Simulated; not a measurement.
The system is YbCu2Si2.

```
CELL_PARAMETERS angstrom
-2.01830 2.01830 4.90160
2.01830 -2.01830 4.90160
2.01830 2.01830 -4.90160
ATOMIC_POSITIONS crystal
Yb 0.00000 0.00000 0.00000
Cu 0.25000 0.75000 0.50000
Cu 0.75000 0.25000 0.50000
Si 0.38076 0.38076 0.00000
Si 0.61924 0.61924 0.00000
```

The cell comes from a database or a generator and needn't be the stable form of this composition.

| Item | Value |
| --- | --- |
| Program | unnamed code |
| Task | relaxation of cell and atoms |
| Functional | PBEsol |
| Potentials or basis | built-in PAW |
| Cutoff | 420 eV (not typed: the program's choice for these potentials) |
| k mesh | 9 × 9 × 9 |
| Occupations | fermi-dirac, width 0.05 eV |
| Spin | collinear spin, ferromagnetic start |
| Starting moments | [1.0, 0.6, 0.6, 0.0, 0.0] μB |

At the start: volume 15.97 Å³/atom.

Question: Where does the relaxation end?

Answer: It ends after 6 steps and the volume is 15.16 Å³/atom (-5.1 %); space group I4/mmm (No. 139, to 0.05 Å); moment 0.00 μB per cell.

Step by step:
```csv
step,energy change (eV),largest force (eV/Å),volume (Å³)
1,0.0000,0.1494,79.87
2,-0.0772,0.1140,76.77
3,-0.0825,0.0318,75.73
4,-0.0826,0.0133,75.82
5,-0.0826,0.0006,75.82
6,-0.0813,0.0006,75.82
```

Final structure:
```
CELL_PARAMETERS angstrom
-1.96123 1.96123 4.92793
1.96123 -1.96123 4.92793
1.96123 1.96123 -4.92793
ATOMIC_POSITIONS crystal
Yb 0.00000 0.00000 0.00000
Cu 0.25000 0.75000 0.50000
Cu 0.75000 0.25000 0.50000
Si 0.38214 0.38214 0.00000
Si 0.61786 0.61786 0.00000
```

Caveat: the plane-wave basis is chosen anew once the cell has moved, so the energies of steps on either side of that aren't comparable; without U or exact exchange the f levels are misplaced, which can close gaps and shift moments and volumes; the PAW data sets come from PBE, with cores solved anew for the run's functional, which leaves a small shift of forces and pressure; the starting moments weren't kept.

A run of the PBEsol cell relaxation behind this (5 atoms in its input) needed 3.4 min of wall time on one thread of Intel Xeon at 2.3 GHz, with a peak memory of 0.75 GiB. The command was `dft run input.yaml --threads 1 --pin off --max-ram 3584MiB --backend cpu --events-out ev --progress --plain --runs-dir out`. The host was shared, and the program was a development build.
